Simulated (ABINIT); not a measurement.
SiC (Moissanite 3C):

```xyz
2
Lattice="0.0000 2.1790 2.1790 2.1790 0.0000 2.1790 2.1790 2.1790 0.0000" Properties=species:S:1:pos:R:3 pbc="T T T"
Si    0.0000    0.0000    0.0000
C     3.2685    3.2685    3.2685
```

* Program: ABINIT 10.8.3 (patched build)
* Task: relaxation of cell and atoms
* Functional: LDA
* Potentials or basis: PseudoDojo NC SR LDA v0.4.1 standard
* Cutoff: 1007 eV
* k mesh: 8 × 8 × 8
* Occupations: fermi-dirac, width 0.05 eV
* Spin: no spin polarisation

At the start: pressure -4.9 GPa; volume 10.35 Å³/atom.

Problem. How do energy, volume and symmetry change on relaxing?

Solution. Over 4 steps the energy falls by 3.5 meV/atom and the volume is 10.12 Å³/atom (-2.2 %); space group F-43m (No. 216, to 0.05 Å).

Step by step:
```tsv
step	energy change (eV)	largest force (eV/Å)	pressure (GPa)	volume (Å³)
1	0.0000	0.0000	-4.86	20.69
2	-0.0063	0.0000	-1.65	20.39
3	-0.0071	0.0000	0.06	20.23
4	-0.0071	0.0000	0.00	20.24
```

Final structure:
```
Si C
1.0
     0.00000    2.16296    2.16296
     2.16296    0.00000    2.16296
     2.16296    2.16296    0.00000
Si C
1 1
Direct
  0.00000 0.00000 0.00000
  0.75000 0.75000 0.75000
```

The LDA cell relaxation behind this (2 atoms in its input) needed 32 s of wall time on one thread of Arm Neoverse V2. Command: `abinit run.abi > log 2>&1`. The host was shared with other jobs, which can slow a run.
